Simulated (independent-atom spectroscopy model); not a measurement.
# Photoelectron survey of SrIn₂Te₄

Material: SrIn₂Te₄, density 6.033 g/cm³ (from a cell in the Crystallography Open Database). Simulated survey. Each area is atoms × Dirac-Hartree-Slater cross section × dipole angular factor (unpolarised light) × TPP-2M mean free path, with flat transmission and tabulated elemental binding energies, so there are no chemical shifts. The TPP-2M gap parameter is set to 0, which shortens the paths if the solid is an insulator. Listed are full shells bound by more than 14 eV, with kinetic energy above 150 eV and area above 1 % of the strongest (a doublet is listed only if both partners pass the cuts on binding and kinetic energy, and then whole if its stronger partner passes 1 %); Auger lines and the 2s levels of N, O and F are left out, and shallow levels are bands in real solids.

Input settings:

```yaml
task: "xps"
elements: ["Sr", "In", "Te"]
counts: [1, 2, 4]
density: 6.033   # g/cm^3
photon_energy: 1486.7   # eV
source_analyser_angle: 60   # deg
valence_electrons: 32
tpp_gap_parameter: 0.0   # eV
```

Conditions: photon energy 1486.7 eV, 60° between source and analyser.

```csv
binding energy (eV),assignment,relative intensity
16.9,In 4d5/2,5.4
17.7,In 4d3/2,3.8
20.1,Sr 4p3/2,1.1
21.6,Sr 4p1/2,0.55
40.4,Te 4d5/2,17.2
41.9,Te 4d3/2,11.9
73.5,In 4p,9.9
103.3,Te 4p,24.6
122.9,In 4s,3.0
134.2,Sr 3d5/2,5.6
136.0,Sr 3d3/2,3.9
169.4,Te 4s,7.0
270.0,Sr 3p3/2,7.9
280.3,Sr 3p1/2,4.0
358.7,Sr 3s,3.3
443.9,In 3d5/2,40.9
451.4,In 3d3/2,28.1
573.0,Te 3d5/2,100.0
583.4,Te 3d3/2,68.6
665.3,In 3p3/2,24.1
703.2,In 3p1/2,11.4
820.8,Te 3p3/2,47.0
827.2,In 3s,7.5
870.8,Te 3p1/2,21.3
1006.0,Te 3s,13.2
```

Task: How do the shares of the listed intensity compare with the atomic fractions?

Result: Te: 66.0 % of the intensity, 57.1 % of the atoms; In: 28.5 % of the intensity, 28.6 % of the atoms; Sr: 5.6 % of the intensity, 14.3 % of the atoms. Subshell cross sections and mean free paths differ from peak to peak.
